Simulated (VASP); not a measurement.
# Ni3Ge (Pm-3m) in VASP: single point with PBE

Aim: the single point of Ni3Ge with PBE.

Program: VASP 6.6.1. These are calculated values, not measurements. Logs are shortened: lines on timing, memory, paths and dates and some standing lists are left out, and cuts for length are marked.

### 1 Starting point

It takes space group Pm-3m (No. 221, cubic). Conventional cell: a = 3.530 Å, b = 3.530 Å, c = 3.530 Å, α = 90.00°, β = 90.00°, γ = 90.00°. Around Ni (site symmetry 4/mmm) lie 8 Ni at 2.50 Å and 4 Ge at 2.50 Å. Around Ge (site symmetry m-3m) lie 12 Ni at 2.50 Å.

The cell comes from a database or a generator and needn't be the stable form of this composition.

### 2 Single point, PBE, collinear spin, typed start

Contents of INCAR:

```
PREC     = Accurate       # precision mode
ENCUT    = 520            # plane-wave cutoff, eV
EDIFF    = 1E-7           # SCF threshold, eV
ISMEAR   = -1             # smearing method
SIGMA    = 0.05           # smearing width, eV
LREAL    = F              # projectors in reciprocal space
LASPH    = T              # aspherical terms in the spheres
NELM     = 150            # most SCF steps
ALGO     = Fast           # electronic algorithm
ISIF     = 2              # what is computed and relaxed
LWAVE    = F              # write WAVECAR
LCHARG   = F              # write CHGCAR
ISPIN    = 2              # spin polarisation
MAGMOM   = 1.5 1.5 1.5 0  # initial moments
LORBIT   = 11             # projections on sites
LMAXMIX  = 4              # l up to which the mixer works
GGA      = PE             # functional
NBANDS   = 34             # bands
```

Contents of KPOINTS:

```
Automatic mesh
0
Gamma
  8 8 8
```

Contents of POSCAR:

```
Ni3Ge
1.0
    3.5303341067      0.0000000000      0.0000000000
    0.0000000000      3.5303341067      0.0000000000
    0.0000000000      0.0000000000      3.5303341067
Ni Ge
3 1
Direct
    0.5000000000      0.0000000000      0.5000000000
    0.0000000000      0.5000000000      0.5000000000
    0.5000000000      0.5000000000      0.0000000000
    0.0000000000      0.0000000000      0.0000000000
```

Potentials or basis: VASP PAW PBE potentials, release 64 (Ni, Ge_d).

The run is started by

```console
> cat potpaw_PBE.64/Ni/POTCAR potpaw_PBE.64/Ge_d/POTCAR > POTCAR
> mpirun -np 1 vasp_std > vasp.out
```

OUTCAR:

```text
PREC = Accurate
   ENCUT = 520
   EDIFF = 1E-7
   ISMEAR = -1
   LREAL = F
   LASPH = T
   NELM = 150
   ISIF = 2
   ISPIN = 2
   LORBIT = 11
   GGA = PE

 ion  position               nearest neighbor table
   1  0.500  0.000  0.500-   2 2.50   3 2.50   4 2.50   3 2.50   4 2.50   2 2.50   3 2.50   3 2.50
                             2 2.50   4 2.50   4 2.50   2 2.50
   2  0.000  0.500  0.500-   1 2.50   3 2.50   4 2.50   3 2.50   4 2.50   1 2.50   4 2.50   4 2.50
                             1 2.50   3 2.50   3 2.50   1 2.50
   3  0.500  0.500  0.000-   1 2.50   2 2.50   4 2.50   1 2.50   2 2.50   1 2.50   4 2.50   1 2.50
                             2 2.50   4 2.50   2 2.50   4 2.50
   4  0.000  0.000  0.000-   1 2.50   2 2.50   3 2.50   1 2.50   2 2.50   2 2.50   3 2.50   2 2.50
                             1 2.50   3 2.50   1 2.50   3 2.50

  LATTYP: Found a simple cubic cell.
 ALAT       =     3.5303341067

  Lattice vectors:

 A1 = (   3.5303341067,   0.0000000000,   0.0000000000)
 A2 = (   0.0000000000,   3.5303341067,   0.0000000000)
 A3 = (   0.0000000000,   0.0000000000,   3.5303341067)

Analysis of symmetry for initial positions (statically):
=====================================================================
 Subroutine PRICEL returns:
 Original cell was already a primitive cell.

 Routine SETGRP: Setting up the symmetry group for a
 simple cubic supercell.

 Subroutine GETGRP returns: Found 48 space group operations
 (whereof 48 operations were pure point group operations)
 out of a pool of 48 trial point group operations.

The static configuration has the point symmetry O_h .

Analysis of symmetry for dynamics (positions and initial velocities):
=====================================================================
 Subroutine PRICEL returns:
 Original cell was already a primitive cell.

 Routine SETGRP: Setting up the symmetry group for a
 simple cubic supercell.

 Subroutine GETGRP returns: Found 48 space group operations
 (whereof 48 operations were pure point group operations)
 out of a pool of 48 trial point group operations.

The dynamic configuration has the point symmetry O_h .

Analysis of structural, dynamic, and magnetic symmetry:
=====================================================================
 Subroutine PRICEL returns:
 Original cell was already a primitive cell.

 Routine SETGRP: Setting up the symmetry group for a
 simple cubic supercell.

 Subroutine GETGRP returns: Found 48 space group operations
 (whereof 48 operations were pure point group operations)
 out of a pool of 48 trial point group operations.

The overall configuration has the point symmetry O_h .

 Subroutine INISYM returns: Found 48 space group operations
 (whereof 48 operations are pure point group operations),
 and found     1 'primitive' translations

----------------------------------------------------------------------------------------

                                     Primitive cell

  volume of cell :      43.9995

  direct lattice vectors                    reciprocal lattice vectors
     3.530334107  0.000000000  0.000000000     0.283259309  0.000000000  0.000000000
     0.000000000  3.530334107  0.000000000     0.000000000  0.283259309  0.000000000
     0.000000000  0.000000000  3.530334107     0.000000000  0.000000000  0.283259309

  length of vectors
     3.530334107  3.530334107  3.530334107     0.283259309  0.283259309  0.283259309

  position of ions in fractional coordinates (direct lattice)
     0.500000000  0.000000000  0.500000000
     0.000000000  0.500000000  0.500000000
     0.500000000  0.500000000  0.000000000
     0.000000000  0.000000000  0.000000000

  ion indices of the primitive-cell ions
   primitive index   ion index
                 1           1
                 2           2
                 3           3
                 4           4

[... 21 lines left out ...]
 Subroutine IBZKPT returns following result:
 ===========================================

 Found     35 irreducible k-points:

 Following reciprocal coordinates:
            Coordinates               Weight
  0.000000  0.000000  0.000000      1.000000
  0.125000  0.000000  0.000000      6.000000
  0.250000  0.000000  0.000000      6.000000
  0.375000  0.000000  0.000000      6.000000
  0.500000  0.000000  0.000000      3.000000
  0.125000  0.125000  0.000000     12.000000
[... 16 lines left out ...]
  0.375000  0.375000  0.125000     24.000000
  0.500000  0.375000  0.125000     24.000000
 [... further k-points ...]
   k-points           NKPTS =     35   k-points in BZ     NKDIM =     35   number of bands    NBANDS=     34
   number of dos      NEDOS =    301   number of ions     NIONS =      4
   total plane-waves  NPLWV =  21952
   dimension x,y,z NGX =    28 NGY =   28 NGZ =   28
   dimension x,y,z NGXF=    56 NGYF=   56 NGZF=   56
   ions per type =               3   1
   NGX,Y,Z   is equivalent  to a cutoff of  13.19, 13.19, 13.19 a.u.
   NGXF,Y,Z  is equivalent  to a cutoff of  26.37, 26.37, 26.37 a.u.
 SYSTEM =  unknown system
   PREC   = accura    normal or accurate (medium, high low for compatibility)
   ISTART =      0    job   : 0-new  1-cont  2-samecut
   ICHARG =      2    charge: 1-file 2-atom 10-const
   ISPIN  =      2    spin polarized calculation?
   LNONCOLLINEAR =      F non collinear calculations
   LSORBIT =      F    spin-orbit coupling
   LASPH  =      T    aspherical Exc in radial PAW
   ENCUT  =  520.0 eV  38.22 Ry    6.18 a.u.   6.56  6.56  6.56*2*pi/ulx,y,z
   NELM   =    150;   NELMIN=  2; NELMDL= -5     # of ELM steps
   EDIFF  = 0.1E-06   stopping-criterion for ELM
   LREAL  =      F    real-space projection
   EDIFFG = 0.1E-05   stopping-criterion for IOM
   NSW    =      0    number of steps for IOM
   IBRION =     -1    ionic relax: 0-MD 1-quasi-New 2-CG
   NFREE  =      0    steps in history (QN), initial steepest desc. (CG)
   ISIF   =      2    stress and relaxation
   ISYM   =      2    0-nonsym 1-usesym 2-fastsym
   POTIM  = 0.5000    time-step for ionic-motion
   TEBEG  =    0.0;   TEEND  =   0.0 temperature during run
   PSTRESS=    0.0 pullay stress
   NELECT =      44.0000    total number of electrons
   NUPDOWN=      -1.0000    fix difference up-down
   EMIN   =  10.00;   EMAX   =-10.00  energy-range for DOS
   EFERMI =   0.00;   METHOD = LEGACY
   ISMEAR =    -1;   SIGMA  =   0.05  broadening in eV -4-tet -1-fermi 0-gaus
   EFERMI_NEDOS =   21; number of points for ismear=-14 and -15
   IALGO  =     68    algorithm
   IMIX   =      4    mixing-type and parameters
     AMIX     =   0.40;   BMIX     =  1.00
     AMIX_MAG =   1.60;   BMIX_MAG =  1.00
  volume/ion in A,a.u.               =      11.00        74.23
  Fermi-wavevector in a.u.,A,eV,Ry     =   1.637105  3.093680 36.465156  2.680113
  Thomas-Fermi vector in A             =   2.728300
   LORBIT       =     11    0 simple, 1 ext, 2 COOP (PROOUT), +10 PAW based schemes
   GGA     = PE    functional components
   LHFCALC =     F    Hartree Fock is set to
   AEXX    =    0.0000 exact exchange contribution
   IVDW    =     0    specifies the selected vdW correction
   LEPSILON=     F    determine dielectric tensor
   LRPA    =     F    only Hartree local field effects (RPA)
 spin polarized calculation
 RMM-DIIS sequential band-by-band and
  energy-cutoff  :      520.00
  volume of cell :       44.00
 maximum number of plane-waves:      1213
 NGX is ok and might be reduce to    28
   NGX = 13   NGY = 13   NGZ = 13

 number of electron      43.9999972 magnetization      -0.0062766

 number of electron      43.9999972 magnetization       0.0000198

 Free energy of the ion-electron system (eV)
  ---------------------------------------------------
  ext. energy  EPLUGINS =         0.00000000
  ---------------------------------------------------
  free energy    TOTEN  =       -22.05491403 eV

  energy without entropy =      -22.03687854  energy(sigma->0) =      -22.04589628

 E-fermi :  10.3767     XC(G=0): -13.4800

 val. band max:       10.3120772344   @ k =   0.1250   0.1250   0.0000
 cond. band min:      10.3834663007   @ k =   0.5000   0.3750   0.3750
 fundamental gap:      0.0713890664
 Fermi energy:        10.3766606984

 spin component 1

 k-point     1 :       0.0000    0.0000    0.0000
  band No.  band energies     occupation
      1     -14.3252      1.00000
      2     -14.3252      1.00000
      3     -14.3109      1.00000
      4     -14.3109      1.00000
      5     -14.3109      1.00000
      6      -2.1655      1.00000
[... 877 lines left out ...]
     33      25.5743      0.00000
     34      27.6622      0.00000

 [... further k-points ...]

 spin component 2

 k-point     1 :       0.0000    0.0000    0.0000
  band No.  band energies     occupation
      1     -14.3252      1.00000
      2     -14.3252      1.00000
      3     -14.3109      1.00000
      4     -14.3109      1.00000
      5     -14.3109      1.00000
      6      -2.1655      1.00000
[... 877 lines left out ...]
     33      25.5743      0.00000
     34      27.6678      0.00000

 [... further k-points ...]

------------------------ aborting loop because EDIFF is reached ----------------------------------------

  FORCE on cell =-STRESS in cart. coord.  units (eV):
  Direction    XX          YY          ZZ          XY          YZ          ZX
  --------------------------------------------------------------------------------------
  -------------------------------------------------------------------------------------
  Total        2.3625782      2.3625782      2.3625782     -0.0000000     -0.0000000     -0.0000000
  in kB       86.0298880     86.0298880     86.0298880     -0.0000000     -0.0000000     -0.0000000
  external PRESSURE =      86.0298880 kB  Pullay stress =       0.0000000 kB

 VOLUME and BASIS-vectors are now :
 -----------------------------------------------------------------------------
  energy-cutoff  :      520.00
  volume of cell :       44.00
      direct lattice vectors                 reciprocal lattice vectors
     3.530334107  0.000000000  0.000000000     0.283259309  0.000000000  0.000000000
     0.000000000  3.530334107  0.000000000     0.000000000  0.283259309  0.000000000
     0.000000000  0.000000000  3.530334107     0.000000000  0.000000000  0.283259309

 POSITION                                       TOTAL-FORCE (eV/Angst)
 -----------------------------------------------------------------------------------
      1.76517      0.00000      1.76517         0.000000      0.000000      0.000000
      0.00000      1.76517      1.76517         0.000000      0.000000      0.000000
      1.76517      1.76517      0.00000         0.000000      0.000000      0.000000
      0.00000      0.00000      0.00000         0.000000      0.000000      0.000000
 -----------------------------------------------------------------------------------
    total drift:                                0.000000      0.000000      0.000000

  FREE ENERGIE OF THE ION-ELECTRON SYSTEM (eV)
  ---------------------------------------------------
  free  energy   TOTEN  =       -22.0549140270 eV

  energy  without entropy=      -22.0368785426  energy(sigma->0) =      -22.04589628

 total charge

# of ion       s       p       d       tot
------------------------------------------
    1        0.474   0.543   8.432   9.449
    2        0.474   0.543   8.432   9.449
    3        0.474   0.543   8.432   9.449
    4        1.091   1.239  10.144  12.475
--------------------------------------------------
tot          2.512   2.870  35.441  40.823

 magnetization (x)

# of ion       s       p       d       tot
------------------------------------------
    1       -0.000   0.000   0.000   0.000
    2       -0.000   0.000   0.000   0.000
    3       -0.000   0.000   0.000   0.000
    4        0.000   0.000  -0.000   0.000
--------------------------------------------------
tot         -0.000   0.000   0.000   0.000
```

It took 1.7 min on 1 thread of Intel Xeon Platinum 8488C (Sapphire Rapids), shared host; peak memory 0.22 GiB.

Results:

```
Free energy                                           : -22.0549 eV
Pressure                                              : 8.6 GPa
Band gap on the k mesh                                : none (metal or under the smearing width)
Net moment                                            : 0.00 μB per cell
Valence electrons inside the program's atomic spheres : Ni 9.45; Ge 12.47
```

Caveat: the starting moments collapsed, and a magnetic state may lie lower.
